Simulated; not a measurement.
Co: the effect of functional

Co:

```xyz
2
Lattice="2.4215 0.0000 0.0000 -1.2108 2.0971 0.0000 0.0000 0.0000 3.9391" Properties=species:S:1:pos:R:3 pbc="T T T"
Co    1.2108    0.6990    2.9543
Co    0.0000    1.3981    0.9848
```

The cell isn't the ideal one: volume scaled by 0.94.

Alike in all runs:

- Program: an electronic-structure code
- Task: single point
- Potentials or basis: all-electron LAPW, scalar-relativistic
- Cutoff: 331 eV (chosen from the basis error)
- Basis error allowed: 0.001 eV/atom
- k mesh: 12 × 12 × 7
- Occupations: fermi-dirac, width 0.05 eV
- Spin: collinear spin, ferromagnetic start
- Starting moments: [2.0, 2.0] μB

```tsv
functional	pressure (GPa)	moment (μB)
LDA	-0.4	2.98
PBEsol	?	?
r2SCAN	16.2	3.43
```

Q: What does the run with functional PBEsol give?

A: Pressure 9.0 GPa; moment 3.03 μB.

Time and hardware: 3 timed runs behind this (inputs of 2 atoms) took 19 to 36 s of wall time each, on 2 threads of Arm Neoverse V1. The hosts were shared with other jobs. The program was a development build.
